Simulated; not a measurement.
Input for the program (plane-wave DFT, PAW):

```yaml
crystal:
  lattice:
    - [-2.0245, 2.0245, 7.629]
    - [2.0245, -2.0245, 7.629]
    - [2.0245, 2.0245, -7.629]
  atoms:
    - { symbol: "Y", position: [0.333, 0.333, 0.0] }
    - { symbol: "Y", position: [0.667, 0.667, 0.0] }
    - { symbol: Ti, position: [0.5, 0.0, 0.5] }
    - { symbol: Ti, position: [0.0, 0.5, 0.5] }
    - { symbol: Ge, position: [0.136, 0.136, 0.0] }
    - { symbol: Ge, position: [0.864, 0.864, 0.0] }
basis:
  ecutwfc: 420
kpoints:
  mp_grid: { grid: [6, 6, 6] }
hamiltonian:
  xc: pbesol
scf:
  occupations: { method: gaussian, width: 0.1 }
output:
  forces: true
  stress: true
  eigenvalues: true
```

Launched with
```bash
dft run input.yaml --threads 1 --pin off --max-ram 2560MiB --backend cpu --events-out ev --progress --plain --runs-dir out
```

Method: DFT PBEsol, scalar-relativistic, plane waves, PAW.

Abridged output (iterations and final results):

```
SCF iter   1: F=—  HF=-21048.947659 eV  |F-HF|=—  |Δ(HF+E_count)|=         —  Δρ=5.90e-3  dr2=5.97e-2  ethr=1.77e-3  ⟨swp⟩=5.7  Hψ=5418  notcnv=0
SCF iter   2: F=—  HF=-21048.941350 eV  |F-HF|=—  |Δ(HF+E_count)|=   6.31e-3  Δρ=2.86e-3  dr2=1.26e-2  ethr=8.06e-5  ⟨swp⟩=1.3  Hψ=1608  notcnv=0  defer=9
SCF iter   3: F=—  HF=-21048.940029 eV  |F-HF|=—  |Δ(HF+E_count)|=   1.32e-3  Δρ=7.46e-4  dr2=5.96e-4  ethr=1.71e-5  ⟨swp⟩=3.0  Hψ=2403  notcnv=0  defer=9
SCF iter   4: F=—  HF=-21048.939807 eV  |F-HF|=—  |Δ(HF+E_count)|=   2.21e-4  Δρ=3.28e-4  dr2=1.56e-4  ethr=8.05e-7  ⟨swp⟩=2.0  Hψ=2030  notcnv=0  defer=9
SCF iter   5: F=—  HF=-21048.939792 eV  |F-HF|=—  |Δ(HF+E_count)|=   1.55e-5  Δρ=1.15e-4  dr2=1.62e-5  ethr=2.10e-7  ⟨swp⟩=2.1  Hψ=2044  notcnv=0  defer=9
SCF iter   6: F=—  HF=-21048.939786 eV  |F-HF|=—  |Δ(HF+E_count)|=   5.88e-6  Δρ=2.32e-5  dr2=7.39e-7  ethr=2.19e-8  ⟨swp⟩=2.1  Hψ=1537  notcnv=0  defer=11
SCF iter   7: F=-21048.939786 eV  HF=-21048.939786 eV  |F-HF|=4.87e-9  |Δ(HF+E_count)|=   3.61e-8  Δρ=4.71e-6  dr2=1.80e-8  ethr=1.35e-10  ⟨swp⟩=9.0  Hψ=4825  notcnv=0
SCF 1 converged in 7 iterations: F = -21048.939786 eV  dr2 = 1.80e-8
SCF converged after 7 iterations
Free energy (F): -21048.939786 eV
Harris-Foulkes:  -21048.939786 eV  (|F-HF|=4.87e-9)
Internal energy: -21048.890401 eV  (E = F + TS)
E sigma→0 (E₀):  -21048.915093 eV
Entropy (-TS):   -0.049385 eV (-8.231 meV/atom)
Fermi energy:    11.700071 eV
--- Per-component energies (eV) ---
  E_band       = -721.083920
  E_kinetic    = 1381.921784
  E_local      = -7605.099988  (includes V_loc(G=0)·N_el)
  E_nonlocal   = 962.732265
  E_hartree    = 3194.966945
  E_xc         = -689.871635
  E_vxc        = -772.926211  (∫ρ·V_xc dr)
  E_paw        = -11550.522381  (= ΣΔE_a)
  E_vpaw       = -1077.649738  (= ΣTr[D̂ρ^β])
  E_aug_tail   = 0.000789  (compensation charges beyond the density's cutoff)
  E_ewald      = -6745.430367
  E_core_change = 2.412187  (= ΣΔE_core)
  E_smearing   = -0.049385  (= −TS)
--- Forces (eV/Å), atoms counted from 1 ---
  atom   1  Y      0.00000000     0.00000000    -0.53782546
  atom   2  Y      0.00000000     0.00000000     0.53782546
  atom   3  Ti     0.00000000     0.00000000     0.00000000
  atom   4  Ti     0.00000000     0.00000000     0.00000000
  atom   5  Ge     0.00000000     0.00000000    -1.25057110
  atom   6  Ge     0.00000000     0.00000000     1.25057110
--- Stress (GPa, compression-positive) ---
       -2.071283       0.000000       0.000000
        0.000000      -2.071283       0.000000
        0.000000       0.000000      -2.209228
  P = ⅓ Tr σ = -2.1173 GPa (-21.173 kbar)
--- Band table (eV; the first three rows and the last of 30) ---
  k-point 0: bands = ["-44.8212", "-44.7231", "-30.2390", "-30.2182", "-21.3118", "-21.3118", "-21.2214", "-21.1238", "-20.9387", "-20.9387", "-11.9084", "-11.9080", "-11.8956", "-11.8910", "-11.8900", "-11.8823", "-11.8823", "-11.8788", "-11.8772", "-11.8772", "-10.3683", "-10.3296", "-10.3296", "-10.2559", "-10.2559", "-10.2427", "2.3193", "3.3511", "7.5270", "9.4037", "10.4293", "10.4293", "10.5250", "10.9486", "11.2819", "11.4079", "11.5113", "11.7845", "11.7845", "12.8419", "12.8419", "14.2638", "14.2638", "14.3927", "14.3999"]
  k-point 1: bands = ["-44.8087", "-44.7352", "-30.2337", "-30.2180", "-21.3284", "-21.2164", "-21.2089", "-21.1356", "-21.0425", "-20.9277", "-11.9243", "-11.9239", "-11.8950", "-11.8900", "-11.8895", "-11.8821", "-11.8816", "-11.8792", "-11.8780", "-11.8776", "-10.3747", "-10.3571", "-10.3469", "-10.2759", "-10.2625", "-10.2226", "2.7830", "3.6385", "7.9571", "9.3716", "9.7220", "10.0720", "10.1237", "10.2442", "10.4826", "11.3504", "11.4961", "11.5610", "11.8828", "12.8828", "13.4552", "14.1419", "14.2335", "14.2608", "14.3151"]
  k-point 2: bands = ["-44.7838", "-44.7593", "-30.2233", "-30.2179", "-21.3713", "-21.2362", "-21.1837", "-21.1593", "-21.0304", "-20.8972", "-11.9262", "-11.9262", "-11.8893", "-11.8874", "-11.8847", "-11.8823", "-11.8811", "-11.8810", "-11.8797", "-11.8776", "-10.4145", "-10.4028", "-10.3618", "-10.3187", "-10.2851", "-10.2319", "3.5525", "3.8433", "8.6385", "9.0119", "9.0776", "9.2027", "9.9487", "10.0837", "10.8156", "11.1669", "11.7103", "11.7172", "11.7624", "12.0084", "13.6093", "13.7536", "13.8827", "14.0118", "14.3647"]
  k-point 29: bands = ["-44.8212", "-44.7231", "-30.2393", "-30.2178", "-21.3118", "-21.3118", "-21.2214", "-21.1238", "-20.9387", "-20.9387", "-11.9083", "-11.9081", "-11.8931", "-11.8913", "-11.8896", "-11.8814", "-11.8809", "-11.8809", "-11.8787", "-11.8787", "-10.3568", "-10.3280", "-10.3280", "-10.2575", "-10.2575", "-10.2550", "2.7469", "2.8242", "7.7160", "9.7173", "9.8896", "10.3127", "10.3127", "10.7409", "10.9542", "11.7710", "12.0515", "12.0515", "12.4422", "13.4124", "13.4124", "13.5280", "13.5280", "14.0829", "14.1896"]
```

The run converged.

The run took 11 s on 1 thread of Arm Neoverse V1, with other jobs on the host, peak memory 0.46 GiB.

The k mesh is coarse. Spin polarisation was left out, and a magnetic state may lie lower.